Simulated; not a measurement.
H2O2 on a (110) slab of InAs (F-43m (No. 216)), 4 planes, outer planes InAs (top) and InAs (bottom), 1 a cell of 52.8 Å², relaxed and still whole (its atoms last):

```xyz
20
Lattice="8.6439 0.0000 0.0000 0.0000 6.1121 0.0000 0.0000 0.0000 26.0465" Properties=species:S:1:pos:R:3 pbc="T T T"
In    2.1610    3.0561    8.0000
In    6.4829    3.0561    8.0000
As    4.3219    1.5280    8.0000
As    0.0000    1.5280    8.0000
In    4.3219    0.0000   10.1610
In    0.0000    0.0000   10.1610
As    6.4829    4.5841   10.1610
As    2.1610    4.5841   10.1610
In    6.4810    3.1121   12.4617
In    2.1697    3.1035   12.4418
As    0.0032    1.5576   12.3569
As    4.3272    1.5812   12.2911
In    0.0199   -0.3726   14.1380
In    4.3082   -0.1963   14.2109
As    2.2015    4.4115   14.7678
As    6.4540    4.4678   14.7628
O     3.9250    1.5366   15.9196
O     4.9992    2.1073   16.7221
H     3.3388    2.3145   15.7166
H     5.5105    2.6492   16.0599
```

Method: DFT PBE+D3(BJ), scalar-relativistic, plane waves, PAW. Cutoff 420 eV; k points 2×3×1 on the computed 20-atom cell (Γ-centred); Gaussian smearing, width 0.10 eV; no spin polarisation. A dipole correction removes the field between periodic images along c.

It binds with 0.73 eV a molecule against the clean slab and the free molecule (no zero-point or thermal terms); its shortest contact is H–As 2.42 Å. Take first-order desorption with no barrier to adsorption, no reaction on the face and an assumed prefactor of 10^13 s⁻¹.

(1) How long does a molecule stay at 400 K?

(2) Where does its peak lie in a desorption experiment heated at 2 K/s?

(3) Is this physisorption or chemisorption?

The clean reference is an ideal cut relaxed in this small cell. Real faces with dangling bonds reconstruct or are passivated, and a lower clean face would weaken the binding, shorten τ and lower T_p.

The molecule may also break up before it leaves, which wasn't tried.

Answers

(1) τ = ν⁻¹·exp(E/k_BT) with k_BT = 0.0345 eV: E/k_BT = 21.2, so τ ≈ 2×10^-4 s. At about one hit a site a second (10⁻⁶ mbar) the coverage is near τ × 1 s⁻¹, so a layer needs roughly 6×10^-3 mbar.

(2) The peak obeys E/(k_B·T_p²) = (ν/β)·exp(−E/k_BT_p). Solving gives T_p ≈ 270 K (E/k_BT_p = 31.4). An error of 0.1 eV in E moves it by about 37 K, and larger molecules have larger prefactors, which lowers it.

(3) The tightest contact, O–In 2.46 Å, is 1.18 times the sum of covalent radii, and deformation and lateral interaction add up to +0.14 eV; about 0.02 e cross the plane between them. It lies between the two: closer or more distorted than a van der Waals contact, longer than a covalent bond.

Wall time of the runs, where recorded: PBE+D3(BJ) cell relaxation (2 atoms), 4.5 s on 8 threads; PBE+D3(BJ) single point (3 runs, 4 to 20 atoms), 1.7 to 13 s each on 4 threads; PBE+D3(BJ) relaxation (5 runs, 4 to 20 atoms), 12 s to 14 min each on 4 threads. They ran on AMD EPYC 9R45 (Zen 5) or Intel Xeon 6975P-C (Granite Rapids). Launch command of the longest: `dft run input.yaml --threads 4 --pin off --max-ram 10240MiB --backend cpu --events-out ev --progress --plain --runs-dir out`. The times give a sense of scale, and aren't a controlled comparison. The hosts were shared with other jobs. The program was a development build.
